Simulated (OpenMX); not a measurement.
# Si: single point with PBE

Crystal: Si.

```
Si
1.0
    -1.62691    1.62691    1.32033
     1.62691   -1.62691    1.32033
     1.62691    1.62691   -1.32033
Si
1
Cartesian
  0.0000 0.0000 0.0000
```

This isn't the form of Si at room conditions, which is diamond.

* Program: OpenMX 3.8.5
* Task: single point
* Functional: PBE
* Potentials or basis: OpenMX 2013 PBE set, Si7.0-s2p2d1, grid cutoff 300 Ry
* k mesh: 13 × 13 × 13
* Occupations: fermi-dirac, width 0.05 eV
* Spin: no spin polarisation
* Mixing scheme: rmm-diisk
* SCF threshold: 1e-08 Ha
* Solver: band
* Max SCF cycles: 100

| Property | Result |
| --- | --- |
| Pressure | 3.8 GPa |
| Band gap on the k mesh | none (metal or under the smearing width) |

Levels at points of the mesh, in eV from the Fermi level:
| k point | band 1 | band 2 | band 3 | band 4 | band 5 | band 6 |
| --- | --- | --- | --- | --- | --- | --- |
| (0.00, 0.00, 0.00) | -14.82 | 9.51 | 10.66 | 10.66 | 13.51 | 13.90 |

Wall time 78 s on 1 thread of Intel(R) Xeon(R) Platinum 8259CL CPU @ 2.50GHz (Skylake/Cascade Lake), with other jobs on the host, peak memory 0.24 GiB.

Caveat: the basis of atomic orbitals isn't converged, which shifts pressures, moduli and gaps.
